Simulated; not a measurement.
The system is CSO.

```
S O C
1.0
     3.29399    1.90179    2.02352
    -3.29399    1.90179    2.02352
     0.00000   -3.80357    2.02352
S O C
1 1 1
Cartesian
  0.0000 0.0000 3.2842
  0.0000 0.0000 6.0189
  0.0000 0.0000 4.8425
```

The cell comes from a database or a generator and needn't be the stable form of this composition.

Base run:

- Program: an electronic-structure code
- Functional: LDA
- Potentials or basis: all-electron LAPW, scalar-relativistic
- Cutoff: 791 eV
- Density cutoff: 3163 eV
- Basis error allowed: 0.002 eV/atom
- k mesh: 7 × 7 × 7
- Occupations: fermi-dirac, width 0.05 eV
- Spin: no spin polarisation

Its results: band gap on the k mesh 4.78 eV, indirect (least direct gap 4.92 eV); pressure -2.3 GPa; largest force 1.360 eV/Å.

Problem. The run is repeated on the same cell with these changes: functional from LDA to r2SCAN. What comes out?

Solution. Band gap on the k mesh 5.37 eV, indirect (least direct gap 5.50 eV); pressure -1.8 GPa; largest force 1.622 eV/Å.

r2SCAN gives the wider gap, since meta-GGAs in the generalised Kohn-Sham scheme recover part of the derivative discontinuity.

Caveats: forces of over 1 eV/Å show positions far from the minimum, so gaps and moduli don't describe the material at rest.

A k mesh can miss the band edges.

Not every run made on this cell is shown here.

Wall times with 3 atoms in the input: LDA band structure, 71 s; r2SCAN band structure, 74 s. They ran on 2 threads of Arm Neoverse V2. Launch command: `dft run input.yaml --threads 2 --pin off --max-ram 8192MiB --backend cpu --events-out ev --progress --plain --runs-dir out`. The times give a sense of scale, and aren't a controlled comparison. The hosts were shared, so the times are rough. The program was a development build.
